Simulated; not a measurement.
A run of the program:

The input input:

```
crystal:
  lattice:
    - [4.59, 0.0, 0.0]
    - [-2.295, 3.9750566034, 0.0]
    - [0.0, 0.0, 7.52]
  atoms:
    - { symbol: I, position: [0.3333333333, 0.6666666667, 0.5] }
    - { symbol: I, position: [0.6666666667, 0.3333333333, 0.0] }
    - { symbol: Ag, position: [0.3333333333, 0.6666666667, 0.13] }
    - { symbol: Ag, position: [0.6666666667, 0.3333333333, 0.63] }
hamiltonian:
  xc: hse06
  pseudopotentials: { kind: paw }
kpoints:
  mp_grid: { grid: [6, 6, 4] }
  band_path:
    path:
      - [[0.0, 0.0, 0.0], [0.5, 0.0, 0.0], [0.3333333333, 0.3333333333, 0.0], [0.0, 0.0, 0.0], [0.0, 0.0, 0.5], [0.5, 0.0, 0.5], [0.3333333333, 0.3333333333, 0.5], [0.0, 0.0, 0.5]]
      - [[0.5, 0.0, 0.5], [0.5, 0.0, 0.0]]
      - [[0.3333333333, 0.3333333333, 0.0], [0.3333333333, 0.3333333333, 0.5]]
    npoints: 4
scf:
  occupations: { method: fermi_dirac, width: 0.05 }
  n_extra_bands: 10
output:
  forces: true
  stress: true
  eigenvalues: true
  fatbands: false
```

Hardware: 1 × NVIDIA H100 80GB HBM3 with 2 threads of AMD EPYC 7R13 Processor (Zen 3), on a shared host.

Question: Estimate the wall time of this run.

Answer: Wall time 2.6 min on 1 × NVIDIA H100 80GB HBM3 with 2 threads of AMD EPYC 7R13 Processor (Zen 3), on a shared host, peak memory 4.7 GiB. Counts: scf iterations 11, plane waves 2731, k points 21, bands 46.
